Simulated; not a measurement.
Tuning one run: r2SCAN with spin-orbit coupling, Al2HgTe4 (I-4), atoms displaced at random by about 0.04 Å along each cell vector, on 56 threads, Neoverse N1

All times were clocked for whole runs of the program, start-up included, one run at a time with no other job on the machine: an Arm Neoverse N1 node (56 of its 64 cores, memory capped at 64 GiB). Times and memory are rounded to two significant figures, and ratios are formed from the unrounded values. A row is a single run, so small differences between rows aren't established. Precision is the program's default, which can work at lower precision in parts of a run.

Commands are shown without the flags for output files and display.

The PAW files were made with PBE. For this functional the program regenerates the frozen cores at set-up.

| Item | Value |
| --- | --- |
| atoms | 7 |
| valence electrons | 90 |
| cell volume | 230.8 Å³ |
| cutoff (chosen by the program) | 500 eV |
| k mesh | 3×3×4 |
| k points solved | 19 |
| symmetry operations used (translations within a supercell counted) | 1 |
| plane waves at Γ | 5881 |
| dense FFT grid | 60×60×60 |
| bands at the start | 108 |
| spin | spin-orbit |
| first density | superposed atoms |

Input:

```yaml
crystal:
  lattice:
    - [-3.113194, 3.113194, 5.953631]
    - [3.113194, -3.113194, 5.953631]
    - [3.113194, 3.113194, -5.953631]
  atoms:
    - { symbol: Al, position: [0.254209, 0.757113, 0.495920] }
    - { symbol: Al, position: [0.495372, 0.502031, 0.009365] }
    - { symbol: Hg, position: [0.002302, -0.006052, -0.003962] }
    - { symbol: Te, position: [0.864062, 0.400075, 0.984879] }
    - { symbol: Te, position: [0.408340, 0.878368, 0.016291] }
    - { symbol: Te, position: [0.116806, 0.135983, 0.532265] }
    - { symbol: Te, position: [0.613975, 0.589765, 0.474600] }
kpoints:
  mp_grid: { grid: [3, 3, 4] }
hamiltonian:
  xc: r2scan
magnetization: { noncollinear: true, spin_orbit: true }
scf:
  occupations: { method: gaussian, width: 0.05 }
output: { forces: true }
```

Base command:

```bash
taskset -c 8-63 dft run input.yaml --backend cpu --max-ram 64GiB
```

Each row changes one flag of the command or one key of the input.

```
                             change  wall time  against the base  SCF clock  outside it  dense FFT grid  SCF iterations  Hamiltonian applications  residual at close of the first SCF (eV)  CPU time  host memory (GiB)           remarks
                               none       13 s               1.0       12 s      0.96 s        60×60×60               8                     41942                                     6e-8    11 min                9.5                  
          scf.mixing: { beta: 0.4 }       12 s              0.96       11 s      0.95 s        60×60×60               8                     40170                                     4e-8    10 min                9.4                  
                   none (run again)       13 s               1.0       12 s      0.95 s        60×60×60               8                     41942                                     6e-8    11 min                9.5                  
            basis.ecutrho_ratio: 12       15 s               1.2       14 s       1.1 s        96×96×96               8                     41728                                     6e-8    13 min                 12                  
scf.mixing: { algorithm: anderson }       16 s               1.3       15 s      0.97 s        60×60×60              12                     52301                                     1e-8    14 min                9.5  close not tested
```

The SCF clock is the program's own. It runs from the start of the first SCF loop to the final result and holds forces, stress, later SCFs and response steps. Outside it lie start-up, exit and the set-up ahead of the first loop, which depends on the cell and the method.

«close not tested»: by the log the mixer in use, unlike the mixer msr1, doesn't test the state at its close for stability, so the run does less than one with msr1.

Iterations aren't equal work: a pass can take more eigensolver sweeps or be solved again. The count of Hamiltonian applications to a band shows the eigensolver's work better.

The repeat differs from the base by under 1 %; one repeat gives only a first idea of the noise.

Any of these changes can move the last digits, and in magnets or hard cases the state reached. These set the accuracy outright and can move results by much more, which the times don't show: basis.ecutrho_ratio: 12.

**Question.** What does the change «scf.mixing: { beta: 1 }» do to the time?

**Answer.** The run took 13 s, at two digits the same as the base, in 8 SCF iterations against 8. It counts 44410 Hamiltonian applications, against 41942.
